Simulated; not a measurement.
## Calculated Sc-45 NMR of the central transition for NaScSi2O6

Cell: a computed structure from the Materials Project (it need not be an observed phase), taken as it stands.

Space group C2/c (No. 15); a = 9.9986, b = 9.1545, c = 5.4213 Å, β = 107.61°.

| site | Wyckoff | site symmetry | x | y | z |
| --- | --- | --- | --- | --- | --- |
| Na | 4e | 2 | 0.5000 | 0.8003 | 0.2500 |
| Sc | 4e | 2 | 0.5000 | 0.3944 | 0.2500 |
| Si | 8f | 1 | 0.7096 | 0.0867 | 0.2552 |
| O9 | 8f | 1 | 0.6508 | 0.0040 | 0.4758 |
| O13 | 8f | 1 | 0.6396 | 0.2468 | 0.1960 |
| O17 | 8f | 1 | 0.8818 | 0.9212 | 0.8545 |

One atom of each set is listed; the run and its k-mesh use a cell of 20 atoms with edges of 6.78, 6.78, 5.42 Å.

Method: Kohn–Sham DFT, PBE, plane waves and PAW, scalar-relativistic, 420 eV cutoff, Γ-centred 3×3×4 k-points, Fermi–Dirac smearing 0.02 eV.

Sc-45 has I = 7/2 and Q = -220.0 mb (Pyykkö 2018); at 35.2 T its Larmor frequency is ν₀ = 364.6 MHz. Only the quadrupole interaction is simulated: positions count from each site's isotropic chemical shift, and J coupling is left out, as are shift anisotropy and dipolar coupling, which fast spinning averages.

**Question.** Give C_Q, η, the quadrupolar product P_Q = |C_Q|(1 + η²/3)^½, the second-order isotropic shift and the breadth of the pattern (fast magic-angle spinning) for each Sc site.

**Answer.** 

```
site         first shell  C_Q (MHz)     η  P_Q (MHz)  δ_QIS (ppm)  breadth (kHz)
  Sc  6 O at 2.03–2.23 Å      -6.32  0.41       6.50       -0.811          0.685
```

δ_QIS = −(ν_Q²/30ν₀²)[I(I+1) − 3/4](1 + η²/3) × 10⁶ ppm with ν_Q = 3|C_Q|/[2I(2I−1)]; it falls as 1/B₀² in ppm, and the breadth as 1/B₀ in kHz.

The run took 34 s of wall time (34 s of CPU time) and 0.64 GiB at its peak, on 1 thread of Arm Neoverse V1 (aarch64; 8 cores open to the job, memory cap 2.5 GiB, no GPU), a shared host with a load of 0.7 a core.
